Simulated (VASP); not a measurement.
# Elastic tensor from stress against strain: k mesh in 9 materials

VASP 6.6.1, elastic tensor from stress against strain. Wanted: bulk modulus within 1.5 %; shear modulus within 3 %; lowest eigenvalue of the elastic tensor within 5 %.

For each material the setting was tightened step by step while the others stayed fixed. A value counts as enough if it and every tighter one keep the quantity within half of the tolerance of the tightest run.

| Material | Functional | Bulk modulus: mesh (spacing, 1/Å) | Shear modulus: mesh (spacing, 1/Å) | Lowest eigenvalue of the elastic tensor: mesh (spacing, 1/Å) |
|---|---|---|---|---|
| C (Fd-3m) | LDA | 12 × 12 × 12 (0.26) | ≤ 6 × 6 × 6 (≥ 0.51) | ≤ 6 × 6 × 6 (≥ 0.51) |
| CdTe (F-43m) | PBEsol | 6 × 6 × 6 (0.28) | ≤ 4 × 4 × 4 (≥ 0.42) | ≤ 4 × 4 × 4 (≥ 0.42) |
| GaAs (F-43m) | r2SCAN | 6 × 6 × 6 (0.32) | ≤ 4 × 4 × 4 (≥ 0.48) | ≤ 4 × 4 × 4 (≥ 0.48) |
| ZnSe (F-43m) | PBEsol | 6 × 6 × 6 (0.32) | ≤ 4 × 4 × 4 (≥ 0.48) | ≤ 4 × 4 × 4 (≥ 0.48) |
| BeTe (F-43m) | LDA | 6 × 6 × 6 (0.33) | ≤ 4 × 4 × 4 (≥ 0.49) | ≤ 4 × 4 × 4 (≥ 0.49) |
| GaP (F-43m) | r2SCAN | 6 × 6 × 6 (0.33) | ≤ 4 × 4 × 4 (≥ 0.50) | ≤ 4 × 4 × 4 (≥ 0.50) |
| MgS (Fm-3m) | r2SCAN | 6 × 6 × 6 (0.35) | ≤ 4 × 4 × 4 (≥ 0.52) | ≤ 4 × 4 × 4 (≥ 0.52) |
| BAs (F-43m) | r2SCAN | 6 × 6 × 6 (0.38) | 6 × 6 × 6 (0.38) | ≤ 4 × 4 × 4 (≥ 0.57) |
| ZnO (P6_3mc) | LDA | ≤ 4 × 4 × 4 (≥ 0.57) | 6 × 6 × 4 (0.38) | 6 × 6 × 4 (0.38) |

A ≤ means that even the loosest run tried was enough; a > means that the value before the tightest run was still off, so the need isn't settled.

The spacing is the largest over the three reciprocal axes, with the factor 2π.

In 7 of the 9 materials the bulk modulus asks for a tighter value than the shear modulus, in 1 it is the other way round, and in 1 both need the same.

Wall times: LDA relaxation (3 runs, 2 to 4 atoms), 6.5 min to 1.8 h each; PBEsol relaxation (2 runs, 2 atoms), 14 to 17 min each; r2SCAN relaxation (4 runs, 2 atoms), 31 min to 2.1 h each. They ran on 4 MPI ranks of various AMD EPYC and Intel Xeon processors. This isn't a like-for-like benchmark. The hosts were shared with other jobs, which can slow a run.
